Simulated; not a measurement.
**Where the states of YSnAu lie**

```yaml
crystal:
  lattice:
    - [4.63550, 0.00000, 0.00000]
    - [-2.31775, 4.01446, 0.00000]
    - [0.00000, 0.00000, 7.37260]
  atoms:
    - { symbol: Y, position: [0.00000, 0.00000, 0.24980] }
    - { symbol: Y, position: [0.00000, 0.00000, 0.74980] }
    - { symbol: Sn, position: [0.66667, 0.33333, 0.47249] }
    - { symbol: Sn, position: [0.33333, 0.66667, 0.97249] }
    - { symbol: Au, position: [0.66667, 0.33333, 0.07000] }
    - { symbol: Au, position: [0.33333, 0.66667, 0.57000] }
```

The cell is COD entry 1510305, as deposited and not checked against the literature; nothing was relaxed.

No spin–orbit coupling, which matters for the heavy atoms here.

All numbers below come from an electronic-structure code, DFT, PBE, all-electron LAPW, scalar-relativistic.

Numerical set-up: a Γ-centred 9×9×5 k mesh, Fermi–Dirac smearing of 0.03 eV, basis error target 1 meV/atom, no spin polarisation.

States per eV and cell, averaged over 0.6 eV, from -10.0 to 5.4 eV, with energies (bin centres) from the Fermi level; empty bins are left out. The partial columns, the largest 4 alone, are projections on Löwdin-orthogonalised atomic shells (those that the program's projection atoms carry: the occupied ones and, for some elements, an empty d or f shell; other empty shells have no column), summed over atoms of an element. Weights on diffuse s and p shells depend on that basis and aren't pure angular character.

```
E (eV)  total  Au 5d  Y 4d  Sn 5p  Sn 5s
  -9.8   0.56   0.01  0.01   0.02   0.23
  -9.2   1.34   0.08  0.05   0.05   0.65
  -8.6   4.75   0.75  0.59   0.08   2.71
  -6.2   5.40   2.87  0.38   1.21   0.06
  -5.6  14.19  11.52  0.60   1.47   0.03
  -5.0  13.75  12.47  0.45   0.27   0.04
  -4.4   2.99   1.75  0.30   0.28   0.34
  -3.8   1.95   0.68  0.33   0.36   0.25
  -3.2   1.40   0.29  0.26   0.46   0.13
  -2.6   2.21   0.31  0.42   1.01   0.11
  -2.0   3.82   0.37  1.06   1.89   0.10
  -1.4   4.96   0.46  1.68   2.44   0.04
  -0.8   2.20   0.23  1.03   0.76   0.03
  -0.2   0.49   0.05  0.28   0.12   0.01
   0.4   2.82   0.21  1.91   0.40   0.05
   1.0   4.18   0.23  2.72   0.43   0.17
   1.6   4.11   0.15  2.78   0.46   0.12
   2.2   6.97   0.20  4.80   0.58   0.27
   2.8   6.00   0.19  3.59   0.64   0.32
   3.4   4.48   0.10  2.46   0.60   0.32
   4.0   4.54   0.07  2.16   0.80   0.27
   4.6   4.47   0.06  1.70   0.91   0.12
   5.2   2.95   0.02  0.84   0.45   0.07
```

Q: Which of the resolved shells contributes most within 0.3 eV of the Fermi level?

A: Y 4d, with 65 % of all states there; Sn 5p follows with 18 %.

Q: Where is the centre of the filled Au 5d states between -14 eV and the top of the filled states?

A: -5.20 eV from the Fermi level.

The run behind this (6 atoms in its input) took 6.2 min (wall time) on 2 threads (processor not recorded). The command was `dft run input.yaml --threads 2 --pin off --max-ram 6144MiB --backend cpu --events-out ev --progress --plain --runs-dir out`. The program was a development build.
